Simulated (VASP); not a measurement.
TaN: single point with PBEsol+U

Crystal: TaN.

```
Ta N
1.0
     0.00000    2.17900    2.17900
     2.17900    0.00000    2.17900
     2.17900    2.17900    0.00000
Ta N
1 1
Cartesian
  2.1790 2.1790 2.1790
  0.0000 0.0000 0.0000
```

```
Program                : VASP 6.6.1
Task                   : single point
Functional             : PBEsol
Potentials or basis    : VASP PAW PBE potentials, release 64 (Ta_pv, N)
Cutoff                 : 520 eV
k mesh                 : 7 × 7 × 7
Occupations            : gaussian, width 0.05 eV
Spin                   : collinear spin, ferromagnetic start
Starting moments       : [0.5, 0.0] μB
Fixed moment           : 4 μB
Hubbard terms          : Ta d U = 6 eV
Further INCAR settings : ALGO = Normal; EDIFF = 1e-06; NBANDS = 19
```

| Property | Result |
| --- | --- |
| Pressure | 113.9 GPa |
| Net moment | 4.00 μB per cell |
| Site moments | Ta +2.28; N +0.81 μB |
| Valence electrons inside the program's atomic spheres | Ta 9.31; N 3.75 |

Eigenvalues of the final occupation matrices:
| site | spin | trace | eigenvalues |
| --- | --- | --- | --- |
| site 1 d | 1 | 2.57 | 0.18 0.18 0.74 0.74 0.74 |
| site 1 d | 2 | 0.34 | 0.03 0.03 0.03 0.12 0.12 |

It took 15 s on 1 thread of Intel(R) Xeon(R) Platinum 8259CL CPU @ 2.50GHz (Skylake/Cascade Lake) (shared host), peak memory 0.15 GiB.

Caveat: the moment is held away from its start; the pressure on the cell as given is tens of GPa; the PAW data sets were made with another functional, which shifts forces and pressure a little; the total moment is fixed, so each spin has its own Fermi level. The run has no spin-orbit coupling, so splittings on Ta are missing.
